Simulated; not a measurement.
Geometry optimisation: input, command and trajectory.

```yaml
crystal:
  lattice:
    - [3.0997617634, 0.0, 0.0]
    - [-1.5498808817, 2.6844724328, 0.0]
    - [0.0, 0.0, 18.5198993481]
  atoms:
    - { symbol: Ti, position: [0.0, 0.0, 0.0] }
    - { symbol: Ti, position: [0.0, 0.0, 0.5] }
    - { symbol: Ti, position: [0.3333333333, 0.6666666667, 0.1270962958] }
    - { symbol: Ti, position: [0.6666666667, 0.3333333333, 0.6270962958] }
    - { symbol: Ti, position: [0.3333333333, 0.6666666667, 0.3729037042] }
    - { symbol: Ti, position: [0.6666666667, 0.3333333333, 0.8729037042] }
    - { symbol: Al, position: [0.0, 0.0, 0.25] }
    - { symbol: Al, position: [0.0, 0.0, 0.75] }
    - { symbol: C, position: [0.3333333333, 0.6666666667, 0.5694243537] }
    - { symbol: C, position: [0.6666666667, 0.3333333333, 0.0694243537] }
    - { symbol: C, position: [0.3333333333, 0.6666666667, 0.9305756463] }
    - { symbol: C, position: [0.6666666667, 0.3333333333, 0.4305756463] }
basis:
  ecutwfc: 500
kpoints:
  mp_grid: { grid: [12, 12, 2] }
hamiltonian:
  xc: r2scan
scf:
  occupations: { method: gaussian, width: 0.1 }
output:
  forces: true
  stress: true
  eigenvalues: true
relax:
  adjacent_minimum: "off"
  f_tol: 0.008
  max_steps: 40
  cell: { stress_tol: 0.015, fix: [a, b, gamma] }
```

```bash
dft run input.yaml --threads 2 --pin off --max-ram 5120MiB --backend cpu --events-out ev --progress --plain --runs-dir out
```

Theory: DFT r2SCAN, scalar-relativistic, plane waves, PAW.

Of 5 frames 4 are shown, positions in Å and forces in eV/Å; the SCF threshold varies from step to step. Steps run on the plane waves of an earlier cell, with a Pulay correction in the pressure. The basis is chosen afresh for the last frame, the zero of the energies, and at times for earlier ones too; energy and pressure step there, also at an unchanged geometry.

```xyz
12
Lattice="3.0998 0.0000 0.0000 -1.5499 2.6845 0.0000 0.0000 0.0000 18.5199" Properties=species:S:1:pos:R:3:forces:R:3 pbc="T T T" step=1 free_energy_over_end_meV_per_atom=0.07 pressure_GPa=-2.58
Ti    0.0000    0.0000    0.0000    0.0000    0.0000    0.0000
Ti    0.0000    0.0000    9.2599    0.0000    0.0000    0.0000
Ti    0.0000    1.7896    2.3538    0.0000    0.0000   -0.0435
Ti    1.5499    0.8948   11.6138    0.0000    0.0000   -0.0435
Ti    0.0000    1.7896    6.9061    0.0000    0.0000    0.0435
Ti    1.5499    0.8948   16.1661    0.0000    0.0000    0.0435
Al    0.0000    0.0000    4.6300    0.0000    0.0000    0.0000
Al    0.0000    0.0000   13.8899    0.0000    0.0000    0.0000
C     0.0000    1.7896   10.5457    0.0000    0.0000    0.0646
C     1.5499    0.8948    1.2857    0.0000    0.0000    0.0646
C     0.0000    1.7896   17.2342    0.0000    0.0000   -0.0646
C     1.5499    0.8948    7.9742    0.0000    0.0000   -0.0646
12
Lattice="3.0998 0.0000 0.0000 -1.5499 2.6845 0.0000 0.0000 0.0000 18.5767" Properties=species:S:1:pos:R:3:forces:R:3 pbc="T T T" step=2 free_energy_over_end_meV_per_atom=0.05 pressure_GPa=-2.95
Ti    0.0000    0.0000    0.0000    0.0000    0.0000    0.0000
Ti    0.0000    0.0000    9.2884    0.0000    0.0000    0.0000
Ti    0.0000    1.7896    2.3559    0.0000    0.0000   -0.0045
Ti    1.5499    0.8948   11.6443    0.0000    0.0000   -0.0045
Ti    0.0000    1.7896    6.9324    0.0000    0.0000    0.0045
Ti    1.5499    0.8948   16.2208    0.0000    0.0000    0.0045
Al    0.0000    0.0000    4.6442    0.0000    0.0000    0.0000
Al    0.0000    0.0000   13.9325    0.0000    0.0000    0.0000
C     0.0000    1.7896   10.5778    0.0000    0.0000    0.0265
C     1.5499    0.8948    1.2895    0.0000    0.0000    0.0265
C     0.0000    1.7896   17.2872    0.0000    0.0000   -0.0265
C     1.5499    0.8948    7.9989    0.0000    0.0000   -0.0265
12
Lattice="3.0998 0.0000 0.0000 -1.5499 2.6845 0.0000 0.0000 0.0000 18.5514" Properties=species:S:1:pos:R:3:forces:R:3 pbc="T T T" step=3 free_energy_over_end_meV_per_atom=0.01 pressure_GPa=-2.77
Ti    0.0000    0.0000    0.0000    0.0000    0.0000    0.0000
Ti    0.0000    0.0000    9.2757    0.0000    0.0000    0.0000
Ti    0.0000    1.7896    2.3550    0.0000    0.0000   -0.0054
Ti    1.5499    0.8948   11.6307    0.0000    0.0000   -0.0054
Ti    0.0000    1.7896    6.9207    0.0000    0.0000    0.0054
Ti    1.5499    0.8948   16.1964    0.0000    0.0000    0.0054
Al    0.0000    0.0000    4.6379    0.0000    0.0000    0.0000
Al    0.0000    0.0000   13.9136    0.0000    0.0000    0.0000
C     0.0000    1.7896   10.5655    0.0000    0.0000    0.0065
C     1.5499    0.8948    1.2898    0.0000    0.0000    0.0065
C     0.0000    1.7896   17.2616    0.0000    0.0000   -0.0065
C     1.5499    0.8948    7.9859    0.0000    0.0000   -0.0065
12
Lattice="3.0998 0.0000 0.0000 -1.5499 2.6845 0.0000 0.0000 0.0000 18.5495" Properties=species:S:1:pos:R:3:forces:R:3 pbc="T T T" step=5 free_energy_over_end_meV_per_atom=0.00 pressure_GPa=-2.74
Ti    0.0000    0.0000    0.0000    0.0000    0.0000    0.0000
Ti    0.0000    0.0000    9.2748    0.0000    0.0000    0.0000
Ti    0.0000    1.7896    2.3546    0.0000    0.0000    0.0000
Ti    1.5499    0.8948   11.6294    0.0000    0.0000    0.0000
Ti    0.0000    1.7896    6.9201    0.0000    0.0000    0.0000
Ti    1.5499    0.8948   16.1949    0.0000    0.0000    0.0000
Al    0.0000    0.0000    4.6374    0.0000    0.0000    0.0000
Al    0.0000    0.0000   13.9121    0.0000    0.0000    0.0000
C     0.0000    1.7896   10.5647    0.0000    0.0000    0.0008
C     1.5499    0.8948    1.2900    0.0000    0.0000    0.0008
C     0.0000    1.7896   17.2596    0.0000    0.0000   -0.0008
C     1.5499    0.8948    7.9848    0.0000    0.0000   -0.0008
```

It took 93 s on 2 threads of Arm Neoverse V2, with other jobs on the host, peak memory 0.97 GiB.